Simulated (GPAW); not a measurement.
# InAs (P6_3mc) in GPAW: settings compared, part 2 of 2

GPAW 26.7.0.

## 3. Band structure, PBE

run.py

```python
from ase.dft.bandgap import bandgap
from ase.io import read, write
from gpaw import GPAW

atoms = read('InAs.xyz')

calc = GPAW(mode='fd',
            h=0.16,
            xc='PBE',
            kpts={'size': (5, 5, 3), 'gamma': True},
            occupations={'name': 'fermi-dirac', 'width': 0.05},
            nbands=31,
            convergence={'density': 1e-05, 'energy': 1e-05},
            maxiter=150,
            txt='gpaw.txt')
atoms.calc = calc
energy = atoms.get_potential_energy()
forces = atoms.get_forces()
calc.write('gs.gpw')
write('result.traj', atoms)
print(f'Energy: {energy:.6f} eV')
print('Forces (eV/A):')
print(forces.round(4))
print('Fermi level:', round(calc.get_fermi_level(), 4), 'eV')
print(f'Gap: {bandgap(calc)[0]:.4f} eV, direct: {bandgap(calc, direct=True)[0]:.4f} eV')

path = atoms.cell.bandpath('GMKGALHA,LM,KH', npoints=80, eps=1e-4)
bs_calc = calc.fixed_density(kpts=path, symmetry='off', nbands=52,
                             convergence={'bands': 'CBM+6.0', 'eigenstates': 1e-6}, txt='bands.txt')
bs = bs_calc.band_structure()
bs.write('bs.json')
print(f'Gap on the path: {bandgap(bs_calc)[0]:.4f} eV')
```

InAs.xyz

```xyz
4
Lattice="4.3113997005 0.0000000000 0.0000000000 -2.1556998503 3.7337816665 0.0000000000 0.0000000000 0.0000000000 7.0887855800" Properties=species:S:1:pos:R:3 pbc="T T T"
In    -0.0000000002      2.4891877778      0.0041691984
In     2.1556998504      1.2445938887      3.5485619884
As    -0.0000000002      2.4891877778      2.6576697869
As     2.1556998504      1.2445938887      6.2020625769
```

Potentials or basis: GPAW PAW data sets (gpaw-data 1.2.1), fd.

Run with:

```
> OMP_NUM_THREADS=1 python run.py
```

The run converged. Its results:

| Property | Result |
| --- | --- |
| Free energy | -15.8551 eV |
| Largest force | 0.023 eV/Å |
| Band gap along the path | none (metal or under the smearing width) |

Forces in eV/Å, atoms in the order of the input:
```
In   0.000  0.000  0.012
In   0.000  0.000  0.012
As   0.000  0.000 -0.023
As   0.000  0.000 -0.023
```

Levels at the corners of the path, in eV from the Fermi level:
| point | band 14 | band 15 | band 16 | band 17 | band 18 | band 19 | band 20 | band 21 | band 22 | band 23 |
| --- | --- | --- | --- | --- | --- | --- | --- | --- | --- | --- |
| Γ | -1.03 | -1.03 | -0.35 | -0.11 | -0.01 | -0.01 | 0.66 | 3.71 | 3.71 | 3.99 |
| M | -5.01 | -3.38 | -2.27 | -1.91 | -1.01 | 1.61 | 2.01 | 3.60 | 4.60 | 5.27 |
| K | -5.35 | -3.72 | -2.49 | -2.49 | -2.26 | 2.54 | 4.00 | 4.00 | 5.84 | 5.84 |
| Γ | -1.03 | -1.03 | -0.35 | -0.11 | -0.01 | -0.01 | 0.66 | 3.71 | 3.71 | 3.99 |
| A | -3.73 | -0.57 | -0.57 | -0.57 | -0.57 | 1.19 | 1.19 | 4.35 | 4.35 | 4.35 |
| L | -5.68 | -1.83 | -1.83 | -1.73 | -1.73 | 1.37 | 1.37 | 3.12 | 3.12 | 6.41 |
| H | -5.67 | -3.12 | -3.12 | -1.45 | -1.45 | 2.08 | 2.08 | 4.56 | 4.56 | 5.44 |
| A | -3.73 | -0.57 | -0.57 | -0.57 | -0.57 | 1.19 | 1.19 | 4.35 | 4.35 | 4.35 |
| L | -5.68 | -1.83 | -1.83 | -1.73 | -1.73 | 1.37 | 1.37 | 3.12 | 3.12 | 6.41 |
| M | -5.01 | -3.38 | -2.27 | -1.91 | -1.01 | 1.61 | 2.01 | 3.60 | 4.60 | 5.27 |
| K | -5.35 | -3.72 | -2.49 | -2.49 | -2.26 | 2.54 | 4.00 | 4.00 | 5.84 | 5.84 |
| H | -5.67 | -3.12 | -3.12 | -1.45 | -1.45 | 2.08 | 2.08 | 4.56 | 4.56 | 5.44 |

Caveat: the real-space grid adds noise to forces; spin-orbit coupling is left out, which moves the levels of the heavy elements; this crystal is a semiconductor, whose small gap the functional closes, so the metal is an error of the method.

## 4. Equation of state, PBE

run.py

```python
from ase.eos import EquationOfState
from ase.io import Trajectory, read
from ase.units import GPa
from gpaw import GPAW, PW, setup_paths

setup_paths.insert(0, '.')

atoms = read('InAs.cif')

traj = Trajectory('eos.traj', 'w')
volumes, energies = [], []
for x in [0.94, 0.96, 0.98, 1.0, 1.02, 1.04, 1.06]:
    a = atoms.copy()
    a.set_cell(atoms.cell * x**(1 / 3), scale_atoms=True)
    calc = GPAW(mode=PW(600),
                xc='PBE',
                kpts={'size': (5, 5, 3), 'gamma': True},
                occupations={'name': 'fermi-dirac', 'width': 0.05},
                setups={'As': 'jth', 'In': 'jth'},
                nbands=-13,
                convergence={'density': 1e-05, 'energy': 1e-05},
                maxiter=150,
                txt=f'eos-{x:.2f}.txt')
    a.calc = calc
    energies.append(a.get_potential_energy(force_consistent=True))
    volumes.append(a.get_volume())
    p = -a.get_stress()[:3].mean() / GPa
    calc.write(f'eos-{x:.2f}.gpw')
    traj.write(a)
    print(f'{x:.2f} {volumes[-1]:10.4f} A^3 {energies[-1]:14.6f} eV {p:9.3f} GPa', flush=True)

v0, e0, B = EquationOfState(volumes, energies, eos='birchmurnaghan').fit()
print(f'V0 = {v0:.4f} A^3, E0 = {e0:.6f} eV, B0 = {B / GPa:.2f} GPa')
```

InAs.cif

```cif
data_InAs
_cell_length_a 4.31139970
_cell_length_b 4.31139970
_cell_length_c 7.08878558
_cell_angle_alpha 90.00000000
_cell_angle_beta 90.00000000
_cell_angle_gamma 120.00000000
_space_group_name_H-M_alt 'P6_3mc'
_space_group_name_Hall 'P 6c -2c'
_space_group_IT_number 186
loop_
_space_group_symop_operation_xyz
'x,y,z'
'x-y,x,z+1/2'
'-y,x-y,z'
'-x,-y,z+1/2'
'-x+y,-x,z'
'y,-x+y,z+1/2'
'y,x,z+1/2'
'x,x-y,z'
'x-y,-y,z+1/2'
'-y,-x,z'
'-x,-x+y,z+1/2'
'-x+y,y,z'
loop_
_atom_site_label
_atom_site_type_symbol
_atom_site_symmetry_multiplicity
_atom_site_Wyckoff_symbol
_atom_site_fract_x
_atom_site_fract_y
_atom_site_fract_z
_atom_site_occupancy
In1 In 2 b 0.3333333333 0.6666666667 0.0005881400 1
As1 As 2 b 0.3333333333 0.6666666667 0.3749118600 1
```

Potentials or basis: JTH PAW 2.0, PBE, pw.

Run with:

```
> OMP_NUM_THREADS=1 python run.py
```

It converged, with:

```
Equilibrium volume                        : 29.73 Å³/atom
Bulk modulus at fixed shape and positions : 51 GPa
Pressure derivative of the bulk modulus   : 2.9 (rough: it moves with the points fitted)
```

Energy against volume, from the lowest point:
```csv
volume (Å³/atom),energy (meV/atom)
26.817,52.28
27.387,32.79
27.958,18.47
28.529,8.42
29.099,2.39
29.670,0.00
30.240,1.59
```

Caveat: the program truncates these outside data sets; the cell was scaled at fixed shape and fractional positions, which overstates the stiffness of a crystal with free parameters, most of all of layers and chains.

## 5. Elastic constants, RPBE, 28.53 Å³/atom

run.py

```python
import json
import numpy as np
import spglib
from ase.constraints import FixSymmetry
from ase.filters import FrechetCellFilter
from ase.io import write
from ase.optimize import BFGS
from ase.spacegroup import crystal
from ase.stress import full_3x3_to_voigt_6_stress, voigt_6_to_full_3x3_strain, voigt_6_to_full_3x3_stress
from ase.units import GPa
from gpaw import GPAW, PW

# In 2b
# As 2b
atoms = crystal(['In', 'As'],
                basis=[[0.3333333333, 0.6666666667, 0.00058814],
                       [0.3333333333, 0.6666666667, 0.37491186]],
                spacegroup=186, setting=1,  # P6_3mc
                cellpar=[4.3113997, 4.3113997, 7.08878558, 90.0, 90.0, 120.0],
                primitive_cell=True)

calc = GPAW(mode=PW(600),
            xc='RPBE',
            kpts={'size': (7, 7, 4), 'gamma': True},
            occupations={'name': 'fermi-dirac', 'width': 0.05},
            nbands=31,
            convergence={'density': 1e-06, 'eigenstates': 1e-09},
            maxiter=150,
            txt='gpaw.txt')
atoms.calc = calc
atoms.set_constraint(FixSymmetry(atoms))
BFGS(FrechetCellFilter(atoms), trajectory='relax.traj', logfile='-').run(fmax=0.005, steps=40)
atoms.set_constraint()
energy = atoms.get_potential_energy()
forces = atoms.get_forces()
stress = atoms.get_stress()
calc.write('gs.gpw')
write('result.traj', atoms)
print('Cell:', atoms.cell.cellpar().round(4))
print(atoms.get_scaled_positions().round(5))

gpts = tuple(int(n) for n in calc.get_number_of_grid_points())
cell = atoms.cell[:].T
dataset = spglib.get_symmetry((atoms.cell[:], atoms.get_scaled_positions(), atoms.numbers), symprec=1e-4)
rotations = [cell @ w @ np.linalg.inv(cell) for w in dataset['rotations']]
strains, clamped, relaxed = [], [], []
for v in [0, 2, 3]:
    for e in (-0.005, 0.005):
        voigt = np.zeros(6)
        voigt[v] = e
        F = voigt_6_to_full_3x3_strain(voigt)
        a = atoms.copy()
        a.set_cell(atoms.cell[:] @ F, scale_atoms=True)
        c = GPAW(mode=PW(600),
                 xc='RPBE',
                 kpts={'size': (7, 7, 4), 'gamma': True},
                 occupations={'name': 'fermi-dirac', 'width': 0.05},
                 nbands=31,
                 convergence={'density': 1e-06, 'eigenstates': 1e-09},
                 maxiter=150,
                 gpts=gpts,
                 txt=f'strain-{v}{e:+.3f}.txt')
        a.calc = c
        s0 = s1 = a.get_stress() - stress
        BFGS(a, logfile=None).run(fmax=0.003, steps=25)
        s1 = a.get_stress() - stress
        print(v, e, 'clamped', (s0 / GPa).round(3), 'relaxed', (s1 / GPa).round(3), flush=True)
        for R in rotations:  # images under the point group
            eps = R @ (F - np.eye(3)) @ R.T
            strains.append(full_3x3_to_voigt_6_stress(eps) * [1, 1, 1, 2, 2, 2])
            for s, rows in ((s0, clamped), (s1, relaxed)):
                rows.append(full_3x3_to_voigt_6_stress(R @ voigt_6_to_full_3x3_stress(s) @ R.T))

C0, C = (np.linalg.lstsq(np.array(strains), np.array(s), rcond=None)[0].T / GPa for s in (clamped, relaxed))
print('Clamped-ion Cij (GPa):')
print(C0.round(1))
print('Relaxed-ion Cij (GPa):')
print(C.round(1))
json.dump({'clamped': C0.tolist(), 'relaxed': C.tolist()}, open('elastic.json', 'w'))
```

Potentials or basis: the program's PAW data sets (release 1.2.1) made for this functional, pw.

Run with:

```
> OMP_NUM_THREADS=1 python run.py
```

The run converged. Its results:

```yaml
Free_energy: -14.5410 eV
Relaxed_volume: 30.45 Å³/atom
Relaxed_cell: a = 4.408 Å, b = 4.408 Å, c = 7.238 Å, α = 90.00°, β = 90.00°, γ = 120.00°
Space_group_after_relaxing_to_0.05_Å: P6_3mc (No. 186)
Pressure_after_relaxing: 0.0 GPa
Band_gap_on_the_k_mesh: none (metal or under the smearing width)
Voigt_bulk_modulus: 44 GPa
Bulk_modulus_Hill: 44 GPa
Shear_modulus_Hill: 24 GPa
Young's_modulus: 62 GPa
Poisson's_ratio_from_the_elastic_constants: 0.27
```

Caveat: the density grid can change from cell to cell, which puts small steps into energies and stress; elastic constants of metals need much finer meshes, so these are rough; this crystal is a semiconductor, whose small gap the functional closes, so the metal is an error of the method.

## 6. Overview

```csv
task,potentials or basis,cutoff (eV),band path,band points,data set,grid spacing,V0 of scaled cells (Å³/atom),B0 (GPa)
equation of state,"GPAW PAW data sets (gpaw-data 1.2.1), lcao:dzp",-,-,-,-,0.18 Å,29.76,50
band structure,"GPAW PAW data sets (gpaw-data 1.2.1), fd",-,"GMKGALHA,LM,KH",80,-,0.16 Å,-,-
equation of state,"JTH PAW 2.0, PBE, pw",600,-,-,"As jth, In jth",-,29.73,51
```

Alike in all rows: level PBE; no spin polarisation; cell as given; k mesh 5 × 5 × 3; smearing fermi-dirac 0.05 eV.

Caveats: the real-space grid adds noise to forces (some runs); the cell was scaled at fixed shape and fractional positions, which overstates the stiffness of a crystal with free parameters, most of all of layers and chains (some runs); the basis of atomic orbitals isn't converged, which shifts pressures, moduli and gaps (some runs); spin-orbit coupling is left out, which moves the levels of the heavy elements (some runs); this crystal is a semiconductor, whose small gap the functional closes, so the metal is an error of the method (some runs); the program truncates these outside data sets (some runs).

Absolute energies hang on the potentials; compare differences alone.
